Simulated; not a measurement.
**CaCd2P2: the band gap up the ladder of functionals**

One table from this session's results is given with a row withheld; the runs are named, their logs left out.

Program: an electronic-structure code. PAW datasets, plane waves. Computed at 0 K without zero-point motion; spin polarisation is off.

### The cell

The cell was relaxed beforehand with r2SCAN.

The symmetry is P-3m1 (No. 164, trigonal); conventional cell a = 4.288 Å, c = 7.041 Å, 22.43 Å³ an atom. Near Ca stand 6 P at 3.00 Å; near Cd stand 4 P at 2.62–2.80 Å; near P stand 4 Cd at 2.62–2.80 Å and 3 Ca at 3.00 Å.

As a file:

```cif
data_structure
_symmetry_space_group_name_H-M 'P-3m1'
_symmetry_Int_Tables_number 164
_cell_length_a 4.2883
_cell_length_b 4.2883
_cell_length_c 7.0413
_cell_angle_alpha 90.000
_cell_angle_beta 90.000
_cell_angle_gamma 120.000
_cell_volume 112.14
loop_
_atom_site_label
_atom_site_type_symbol
_atom_site_symmetry_multiplicity
_atom_site_Wyckoff_symbol
_atom_site_fract_x
_atom_site_fract_y
_atom_site_fract_z
_atom_site_occupancy
Ca1 Ca 1 a 0.00000 0.00000 0.00000 1
Cd1 Cd 2 d 0.33333 0.66667 0.63821 1
P1 P 2 d 0.33333 0.66667 0.24084 1
```

The first run:

input.yaml reads:

```yaml
crystal:
  lattice:
    - [4.2883000833, 0.0, 0.0]
    - [-2.1441500417, 3.7137768112, 0.0]
    - [0.0, 0.0, 7.0413065261]
  atoms:
    - { symbol: Ca, position: [0.0, 0.0, 0.0] }
    - { symbol: Cd, position: [0.3333333333, 0.6666666667, 0.6382130194] }
    - { symbol: Cd, position: [0.6666666667, 0.3333333333, 0.3617869806] }
    - { symbol: P, position: [0.3333333333, 0.6666666667, 0.2408415278] }
    - { symbol: P, position: [0.6666666667, 0.3333333333, 0.7591584722] }
kpoints:
  mp_grid: { grid: [12, 12, 4] }
  band_path:
    path:
      - [[0.0, 0.0, 0.0], [0.5, 5.105999115129e-17, 8.705716586904e-19], [0.3333333333333, 0.3333333333333, 5.803811057936e-19], [0.0, 0.0, 0.0], [-8.509532596633e-36, -9.45343891868e-37, 0.5], [0.5, 5.097913821389e-17, 0.5], [0.3333333333333, 0.3333333333333, 0.5], [-8.509532596633e-36, -9.45343891868e-37, 0.5]]
      - [[0.5, 5.097913821389e-17, 0.5], [0.5, 5.105999115129e-17, 8.705716586904e-19]]
      - [[0.3333333333333, 0.3333333333333, 0.5], [0.3333333333333, 0.3333333333333, 5.803811057936e-19]]
    npoints: 10
hamiltonian:
  xc: pbe
scf:
  occupations: { method: fermi_dirac, width: 0.02 }
  n_extra_bands: 5
output:
  forces: true
  stress: true
  eigenvalues: true
```

Command:

```sh
> dft run input.yaml --threads 2 --pin off --max-ram 20275MiB --backend cpu --events-out ev --progress --plain --runs-dir out
```

Among the steps run: PBE bands along the symmetry lines; r2SCAN; Single point with HSE06; Single point with PBE+SOC; PBE0 at the same geometry; LDA at the same geometry; DDH-PBE0 at the same geometry; Hartree-Fock at the same geometry.

One of the session's tables, all rows but one given; the rest of the session is left out.

| level | gap (eV) |
| --- | --- |
| PBE | 0.87 |
| r2SCAN | 1.34 |
| HSE06 | 1.60 |
| PBE+SOC | 0.85 |
| PBE0 | ? |
| LDA | 0.67 |
| DDH-PBE0 | 1.31 |
| Hartree-Fock | 7.17 |

**Question.** Estimate the row for PBE0.

The run gave: gap (eV): 2.22. In the column «gap (eV)» it lies between HSE06 (1.60) and Hartree-Fock (7.17).

Meshes: PBE 12×12×4, r2SCAN 12×12×4, HSE06 6×6×2, PBE+SOC 12×12×4, PBE0 6×6×2, LDA 12×12×4, DDH-PBE0 6×6×2, Hartree-Fock 6×6×2

What this shows: The gap runs from 0.67 eV (LDA) to 7.17 eV (Hartree-Fock). PBE reaches 54 % of the HSE06 value, and r2SCAN 84 %. PBE0 lies 0.62 eV above HSE06, which differs from it by screening the long-range exchange. The levels disagree on whether the gap is direct.

Caveats from the session: Warnings in the runs' records: stress exchange threshold loose, stress scf threshold loose.

Run times: 8 timed runs behind this (inputs of 5 atoms) took 5.2 s to 6.1 min of wall time each (median 56 s), on 2 threads of AMD EPYC 7R13 (Zen 3), plus one NVIDIA H100 GPU for 5 of the runs. For example: LDA single point, 5.2 s on 2 threads; PBE band structure, 6.9 s on 2 threads; r2SCAN single point, 13 s on 2 threads; PBE0 single point, 42 s on one NVIDIA H100 GPU, with 2 threads; HSE06 single point, 92 s on one NVIDIA H100 GPU, with 2 threads. The times give a sense of scale, and aren't a controlled comparison. The hosts were shared, so the times are rough. The program was a development build.
